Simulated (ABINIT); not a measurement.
Crystal: WO3.

```
W O
1.0
     3.80620    0.00000    0.00000
     0.00000    3.80620    0.00000
     0.00000    0.00000    3.80620
W O
1 3
Direct
  0.00000 0.00000 0.00000
  0.50000 0.00000 0.00000
  0.00000 0.50000 0.00000
  0.00000 0.00000 0.50000
```

The cell comes from a database or a generator and needn't be the stable form of this composition.

```yaml
Program: ABINIT 10.8.3 (patched build)
Task: single point
Functional: PBE
Potentials_or_basis: JTH PAW PBE v2.0
Cutoff: 626 eV
k_mesh: 7 × 7 × 7
Occupations: fermi-dirac, width 0.05 eV
Spin: no spin polarisation
```

On this cell: pressure 4.9 GPa; largest force zero by symmetry; band gap on the k mesh 0.68 eV, indirect (least direct gap 1.64 eV).

The same run follows on a disturbed copy (atoms moved at random, drawn with an rms of 0.05 Å):

```xyz
4
Lattice="3.8062 0.0000 0.0000 0.0000 3.8062 0.0000 0.0000 0.0000 3.8062" Properties=species:S:1:pos:R:3 pbc="T T T"
W     0.0402   -0.0244   -0.0205
O     1.9116   -0.0345    0.0010
O     0.0032    1.8668    0.0274
O    -0.0122   -0.0359    1.9506
```

Task: What does the disturbed cell give?

Result: The energy moves by -1.5 meV/atom; pressure 5.7 GPa; largest force 0.468 eV/Å; band gap on the k mesh 0.79 eV, indirect (least direct gap 1.78 eV).

Forces on the atoms (eV/Å):
```
W    0.317  0.096 -0.232
O   -0.281 -0.046  0.371
O   -0.038 -0.012  0.303
O    0.001 -0.038 -0.442
```

Stress tensor (GPa, compression positive):
```
5.46 0.00 0.04
0.00 4.61 0.03
0.04 0.03 7.02
```

The energy falls, though the first cell shows no forces: that form is unstable against this distortion, unless noise or another electronic state is at work.

Caveats: spin-orbit coupling is left out, which moves the levels of the heavy elements; an odd mesh through Γ misses points on the zone boundary, where band edges often lie; the atomic spheres overlap.

Run times: of two timed runs behind this (PBE single point; inputs of 4 atoms), the shorter needed 53 s of wall time and the longer 4.4 min, on one thread of Arm Neoverse V1. Launch command: `abinit run.abi > log 2>&1`. The hosts were shared, so the times are rough.
